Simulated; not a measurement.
**TaNi2: single points about a listed cell**

Aim: see how energy, forces, stress and gap of TaNi2 answer to moves of single atoms. Nothing is relaxed unless a step says so.

Computed with an electronic-structure code (DFT PBE, scalar-relativistic, plane waves, PAW, unless a step's input says otherwise).

## Step 1: The system as given

It takes space group I4/mmm (No. 139, tetragonal). Conventional cell: a = 3.160 Å, b = 3.160 Å, c = 7.950 Å, α = 90.00°, β = 90.00°, γ = 90.00°. Around Ta (site symmetry 4/mmm) lie 10 Ni at 2.60 to 2.65 Å. Around Ni (site symmetry 4mm) lie 5 Ni at 2.60 to 2.66 Å and 5 Ta at 2.60 to 2.65 Å.

Coordinates:

```
CELL_PARAMETERS angstrom
-1.58000 1.58000 3.97500
1.58000 -1.58000 3.97500
1.58000 1.58000 -3.97500
ATOMIC_POSITIONS crystal
Ta 0.00000 0.00000 0.00000
Ni 0.33300 0.33300 0.00000
Ni 0.66700 0.66700 0.00000
```

The structure comes from the Crystallography Open Database.

## Step 2: A first look at the start

Input file input.yaml:

```yaml
crystal:
  lattice:
    - [-1.58, 1.58, 3.975]
    - [1.58, -1.58, 3.975]
    - [1.58, 1.58, -3.975]
  atoms:
    - { symbol: Ta, position: [0.0, 0.0, 0.0] }
    - { symbol: Ni, position: [0.333, 0.333, 0.0], spin: 2.0 }
    - { symbol: Ni, position: [0.667, 0.667, 0.0], spin: 2.0 }
basis:
  ecutwfc: 420
kpoints:
  mp_grid: { grid: [8, 8, 8] }
hamiltonian:
  xc: pbe
scf:
  occupations: { method: gaussian, width: 0.1 }
  lower_state_search: "off"
output:
  forces: true
  stress: true
  eigenvalues: true
  populations: true
magnetization:
  spin_polarized: true
```

Started as:

```console
$ dft run input.yaml --threads 1 --pin off --max-ram 2560MiB --backend cpu --events-out ev --progress --plain --runs-dir out
```

The log of the run (excerpt; [...] marks lines left out):

```text
Warning: RAYON_NUM_THREADS=1 ignored (pool sized by the plan → 1); use --threads N
[...]
Pseudopotentials: kind: paw
Pseudopotential: Ta, paw, valence charge 13, recommended cutoff 420 eV (normal), Ta.paw
Pseudopotential: Ni, paw, valence charge 18, recommended cutoff 420 eV (normal), Ni.paw
Functional definition: PBE
[...]
Crystal: 3 atoms, lattice volume = 39.693 Å³
Basis set: ecut = 420 eV, 777 PW (Γ), FFT grids on a1+a3, a2+a3, a3, exchange–correlation on 48×48×64 points (8 copies of the dense FFT grid, shifted against one another)
Bands: 32, of which v1, the nominal top of the filled ones, is band 25 counted from 1 (24 counted from 0)
Symmetry: 16 space group operations
Space group: I4/mmm (ITA 139), of the structure as read, at distance tolerance 3.4e-5 Å
Magnetic group: BNS 139.531 (UNI 1191), of the structure as read, at distance tolerance 3.4e-5 Å
k-points: 59 of 512
[...]
Starting moments: Σ|m| = 4 μB on 2 of 3 sites
[...]
SCF iter   1: F=—  HF=-21612.675503 eV  |F-HF|=—  |Δ(HF+E_count)|=         —  Δρ=2.30e-1 (↑1.13e-1 ↓2.30e-1)  dr2=9.16e0  dr2_m=1.02e1  M=0.365 μB ∫|m|=1.047 μB  β_m=0.30  ethr=3.10e-3  ⟨swp⟩=5.2  Hψ=12548  notcnv=0
[...]
spin=Collinear: Kerker preconditioning applied to the charge; magnetization (m = ρ↑ − ρ↓) channel mixes plain (no charge-response kernel on spin).
[...]
spin-set hold released at iteration 3 (the charge has settled, or the pull on large starting moments outlasts its swing): the magnetisation degrees of freedom join the quasi-Newton model from the next iteration; the mixer history was flushed
[...]
SCF iter  14: F=-21612.720247 eV  HF=-21612.720247 eV  |F-HF|=0.00e0  |Δ(HF+E_count)|=  1.82e-10  Δρ=3.40e-7 (↑1.78e-7 ↓3.40e-7)  dr2=4.85e-11  dr2_m=1.92e-11  M=-0.000 μB ∫|m|=0.000 μB  ethr=8.67e-12  ⟨swp⟩=2.0  Hψ=10025  notcnv=0
WARN: the starting moments were not kept: the SCF closed with an absolute magnetisation of 9.5e-6 μB, where they sum to 4 μB in size (2 sites). That is at most 0.1 of that sum. Measured as dr2_m measures the in/out step, that magnetisation stands 1.5e-11 eV from none, at or under the [...]
SCF converged after 14 iterations
Magnetization: -0.0000 μB (24.5000 up, 24.5000 down)
Absolute magnetization: 0.0000 μB (∫|ρ↑−ρ↓|, with the PAW one-centre terms)
Spin contamination: 0.0000 ħ² per cell (⟨S²⟩ above its minimum at these occupations)
Per-site moments (μB) at R_I (Å): [(-2.8786843403474593e-6, 1.072139360621622), (6.145174141335826e-7, 1.070467947471601), (6.145174142743828e-7, 1.070467947471601)]
Free energy (F): -21612.720247 eV
[...]
E sigma→0 (E₀):  -21612.715990 eV
Entropy (-TS):   -0.008515 eV (-2.838 meV/atom)
Fermi energy:    18.764265 eV
[...]
--- Forces (eV/Å), atoms counted from 1 ---
  atom   1  Ta     0.00000000     0.00000000    -0.00000000
  atom   2  Ni    -0.00000000    -0.00000000     0.07404401
  atom   3  Ni    -0.00000000     0.00000000    -0.07404401
[...]
--- Stress (GPa, compression-positive) ---
        1.175696       0.000000       0.000000
        0.000000       1.175696       0.000000
        0.000000      -0.000000      -1.022854
  P = ⅓ Tr σ = 0.4428 GPa (4.428 kbar)
--- Band table (eV; the first three rows and the last of 118) ---
[...]
--- Löwdin populations: 3 sites ---
  site symbol       q [e]    m [muB]
     0     Ta     12.9657    -0.0000
     1     Ni     17.7404     0.0000
     2     Ni     17.7404     0.0000
  spilling = 0.011295 (of n_electrons = 49.000000)
```

Run time: 7 s. Hardware: 1 thread of an x86-64 CPU, shared host; peak memory 0.46 GiB.

Site by site:

```tsv
atom	Löwdin electrons
Ta1	12.97
Ni2	17.74
Ni3	17.74
```

The Löwdin counts miss 0.55 of the 49 electrons, which the atomic orbitals do not span, so they are no charges.

Read-out: pressure 0.4 GPa, largest force 0.07 eV/Å, gap on this mesh none (metal). The gap decides the next run's mesh: 18×18×18 points.

## Step 3: Reference: the cell as listed

Input file input.yaml:

```yaml
crystal:
  lattice:
    - [-1.58, 1.58, 3.975]
    - [1.58, -1.58, 3.975]
    - [1.58, 1.58, -3.975]
  atoms:
    - { symbol: Ta, position: [0.0, 0.0, 0.0] }
    - { symbol: Ni, position: [0.333, 0.333, 0.0] }
    - { symbol: Ni, position: [0.667, 0.667, 0.0] }
basis:
  ecutwfc: 420
kpoints:
  mp_grid: { grid: [18, 18, 18] }
hamiltonian:
  xc: pbe
scf:
  occupations: { method: gaussian, width: 0.1 }
output:
  forces: true
  stress: true
  eigenvalues: true
  populations: true
```

Started as:

```console
$ dft run input.yaml --threads 1 --pin off --max-ram 2560MiB --backend cpu --events-out ev --progress --plain --runs-dir out
```

The log of the run (excerpt; [...] marks lines left out):

```text
Warning: RAYON_NUM_THREADS=1 ignored (pool sized by the plan → 1); use --threads N
[...]
Pseudopotentials: kind: paw
Pseudopotential: Ta, paw, valence charge 13, recommended cutoff 420 eV (normal), Ta.paw
Pseudopotential: Ni, paw, valence charge 18, recommended cutoff 420 eV (normal), Ni.paw
Functional definition: PBE
[...]
Crystal: 3 atoms, lattice volume = 39.693 Å³
Basis set: ecut = 420 eV, 777 PW (Γ), FFT grids on a1+a3, a2+a3, a3, exchange–correlation on 48×48×64 points (8 copies of the dense FFT grid, shifted against one another)
Bands: 30, of which v1, the nominal top of the filled ones, is band 25 counted from 1 (24 counted from 0)
Symmetry: 16 space group operations
Space group: I4/mmm (ITA 139), of the structure as read, at distance tolerance 3.4e-5 Å
k-points: 480 of 5832
[...]
SCF iter   1: F=—  HF=-21612.724858 eV  |F-HF|=—  |Δ(HF+E_count)|=         —  Δρ=3.29e-3  dr2=3.37e-3  ethr=1.77e-3  ⟨swp⟩=5.2  Hψ=48145  notcnv=0
[...]
SCF iter   6: F=-21612.726804 eV  HF=-21612.726804 eV  |F-HF|=6.53e-8  |Δ(HF+E_count)|=   1.26e-8  Δρ=1.62e-5  dr2=8.02e-8  ethr=2.04e-10  ⟨swp⟩=7.9  Hψ=63979  notcnv=0
[...]
SCF converged after 6 iterations
Free energy (F): -21612.726804 eV
[...]
E sigma→0 (E₀):  -21612.723355 eV
Entropy (-TS):   -0.006898 eV (-2.299 meV/atom)
Fermi energy:    18.785691 eV
[...]
--- Forces (eV/Å), atoms counted from 1 ---
  atom   1  Ta     0.00000000     0.00000000    -0.00000000
  atom   2  Ni     0.00000000     0.00000000     0.08546461
  atom   3  Ni     0.00000000    -0.00000000    -0.08546461
[...]
--- Stress (GPa, compression-positive) ---
        1.222658       0.000000       0.000000
        0.000000       1.222658       0.000000
        0.000000      -0.000000      -1.247098
  P = ⅓ Tr σ = 0.3994 GPa (3.994 kbar)
--- Band table (eV; the first three rows and the last of 480) ---
[...]
--- Löwdin populations: 3 sites ---
  site symbol       q [e]
     0     Ta     12.9671
     1     Ni     17.7405
     2     Ni     17.7405
  spilling = 0.011264 (of n_electrons = 49.000000)
```

Run time: 16 s. Hardware: 1 thread of an x86-64 CPU, shared host; peak memory 0.7 GiB.

By site:

```tsv
atom	Löwdin electrons
Ta1	12.97
Ni2	17.74
Ni3	17.74
```

The Löwdin counts miss 0.55 of the 49 electrons, which the atomic orbitals do not span, so they are no charges.

## Step 4: Changed: lower_state_search light

input.yaml, as its differences from that of step 3:

```diff
@@ -17,6 +17,6 @@
   occupations: { method: gaussian, width: 0.1 }
+  lower_state_search: light
 output:
   forces: true
+  eigenvalues: true
   stress: true
-  eigenvalues: true
-  populations: true
```

Started as:

```console
$ dft run input.yaml --threads 1 --pin off --max-ram 2560MiB --backend cpu --events-out ev --progress --plain --runs-dir out
```

The log of the run (excerpt; [...] marks lines left out):

```text
Warning: RAYON_NUM_THREADS=1 ignored (pool sized by the plan → 1); use --threads N
[...]
Pseudopotentials: kind: paw
Pseudopotential: Ta, paw, valence charge 13, recommended cutoff 420 eV (normal), Ta.paw
Pseudopotential: Ni, paw, valence charge 18, recommended cutoff 420 eV (normal), Ni.paw
Functional definition: PBE
[...]
Crystal: 3 atoms, lattice volume = 39.693 Å³
Basis set: ecut = 420 eV, 777 PW (Γ), FFT grids on a1+a3, a2+a3, a3, exchange–correlation on 48×48×64 points (8 copies of the dense FFT grid, shifted against one another)
Bands: 30, of which v1, the nominal top of the filled ones, is band 25 counted from 1 (24 counted from 0)
Symmetry: 16 space group operations
Space group: I4/mmm (ITA 139), of the structure as read, at distance tolerance 3.4e-5 Å
k-points: 480 of 5832
[...]
SCF iter   1: F=—  HF=-21612.724858 eV  |F-HF|=—  |Δ(HF+E_count)|=         —  Δρ=3.29e-3  dr2=3.37e-3  ethr=1.77e-3  ⟨swp⟩=5.2  Hψ=48145  notcnv=0
[...]
SCF iter   6: F=-21612.726804 eV  HF=-21612.726804 eV  |F-HF|=6.53e-8  |Δ(HF+E_count)|=   1.26e-8  Δρ=1.62e-5  dr2=8.02e-8  ethr=2.04e-10  ⟨swp⟩=7.9  Hψ=63979  notcnv=0
[...]
SCF converged after 6 iterations
Free energy (F): -21612.726804 eV
[...]
E sigma→0 (E₀):  -21612.723355 eV
Entropy (-TS):   -0.006898 eV (-2.299 meV/atom)
Fermi energy:    18.785691 eV
[...]
--- Forces (eV/Å), atoms counted from 1 ---
  atom   1  Ta     0.00000000     0.00000000    -0.00000000
  atom   2  Ni     0.00000000    -0.00000000     0.08546461
  atom   3  Ni     0.00000000     0.00000000    -0.08546461
[...]
--- Stress (GPa, compression-positive) ---
        1.222658       0.000000       0.000000
        0.000000       1.222658       0.000000
        0.000000      -0.000000      -1.247098
  P = ⅓ Tr σ = 0.3994 GPa (3.994 kbar)
--- Band table (eV; the first three rows and the last of 480) ---
[...]
```

Wall time 14 s (1 thread of an x86-64 CPU, shared host); peak memory 0.71 GiB.

```tsv
run	ending	energy change	pressure (GPa)	gap (eV)	force (eV/Å)	cycles	time
step 3	converged	0	0.4	0.00	0.09	6	16 s
variant	converged	0.0 meV/atom	0.4	0.00	0.09	6	14 s
```

The changed input (search for lower states) leaves the energy the same to the digits printed.

## Step 5: A single atom displaced

Against the listed cell: atom 1 (Ta) moved by 0.37 Å.

input.yaml, as its differences from that of step 3:

```diff
@@ -6,3 +6,3 @@
   atoms:
-    - { symbol: Ta, position: [0.0, 0.0, 0.0] }
+    - { symbol: Ta, position: [0.1232951318, 0.009950195, 0.080306962] }
     - { symbol: Ni, position: [0.333, 0.333, 0.0] }
@@ -12,3 +12,3 @@
 kpoints:
-  mp_grid: { grid: [18, 18, 18] }
+  mp_grid: { grid: [16, 16, 16] }
 hamiltonian:
@@ -21,2 +21 @@
   eigenvalues: true
-  populations: true
```

Started as:

```console
$ dft run input.yaml --threads 1 --pin off --max-ram 2560MiB --backend cpu --events-out ev --progress --plain --runs-dir out
```

The log of the run (excerpt; [...] marks lines left out):

```text
Warning: RAYON_NUM_THREADS=1 ignored (pool sized by the plan → 1); use --threads N
[...]
Pseudopotentials: kind: paw
Pseudopotential: Ta, paw, valence charge 13, recommended cutoff 420 eV (normal), Ta.paw
Pseudopotential: Ni, paw, valence charge 18, recommended cutoff 420 eV (normal), Ni.paw
Functional definition: PBE
[...]
Crystal: 3 atoms, lattice volume = 39.693 Å³
Basis set: ecut = 420 eV, 777 PW (Γ), FFT grids on a1+a3, a2+a3, a3, exchange–correlation on 48×48×64 points (8 copies of the dense FFT grid, shifted against one another)
Bands: 30, of which v1, the nominal top of the filled ones, is band 25 counted from 1 (24 counted from 0)
Symmetry: 1 space group operations
Space group: P1 (ITA 1), of the structure as read, at distance tolerance 3.4e-5 Å
k-points: 2052 of 4096 (time reversal used)
[...]
SCF iter   1: F=—  HF=-21612.073204 eV  |F-HF|=—  |Δ(HF+E_count)|=         —  Δρ=6.77e-3  dr2=1.03e-2  ethr=1.77e-3  ⟨swp⟩=5.4  Hψ=206692  notcnv=0
[...]
SCF iter   7: F=-21612.074616 eV  HF=-21612.074616 eV  |F-HF|=2.10e-8  |Δ(HF+E_count)|=   4.35e-8  Δρ=7.91e-6  dr2=2.78e-8  ethr=2.04e-10  ⟨swp⟩=7.6  Hψ=268838  notcnv=0
[...]
SCF converged after 7 iterations
Free energy (F): -21612.074616 eV
[...]
E sigma→0 (E₀):  -21612.070656 eV
Entropy (-TS):   -0.007919 eV (-2.640 meV/atom)
Fermi energy:    18.767449 eV
[...]
--- Forces (eV/Å), atoms counted from 1 ---
  atom   1  Ta     0.54312316    -2.67598899    -2.65014655
  atom   2  Ni    -0.17056662     0.87382514     0.99225649
  atom   3  Ni    -0.37255227     1.80214842     1.65789278
[...]
--- Stress (GPa, compression-positive) ---
       12.593501      -1.945408      -0.727106
       -1.945407       7.642863       2.878734
       -0.727108       2.878734       7.948669
  P = ⅓ Tr σ = 9.3950 GPa (93.950 kbar)
--- Band table (eV; the first three rows and the last of 2052) ---
[...]
```

Run time: 1.7 min. Hardware: 1 thread of an x86-64 CPU, shared host; peak memory 2.2 GiB.

Sizes of the forces (eV/Å): Ta1 3.81, Ni2 1.33, Ni3 2.48.

## Step 6: Summary of results

```
step                     case  energy (meV/atom)  pressure (GPa)  largest force (eV/Å)  gap on the mesh (eV)
                  listed cell                  0             0.4                  0.09                  0.00
   5  a single atom displaced            +217.6*             9.4                  3.81                  0.00
```

Energies are counted from the listed cell, with the smearing taken to zero; a star marks another k mesh, which can shift energies by itself, so starred rows don't rank against the others. A gap of 0.00 means none on the mesh at this level.

In words: At the listed geometry the pressure is 0.4 GPa and the largest force 0.09 eV/Å: not this functional's equilibrium. No comparable point lies below the listed cell. The runs treat Ta without spin-orbit coupling. Spin polarisation is off in the runs that give these values; a magnetic solution could lie lower.
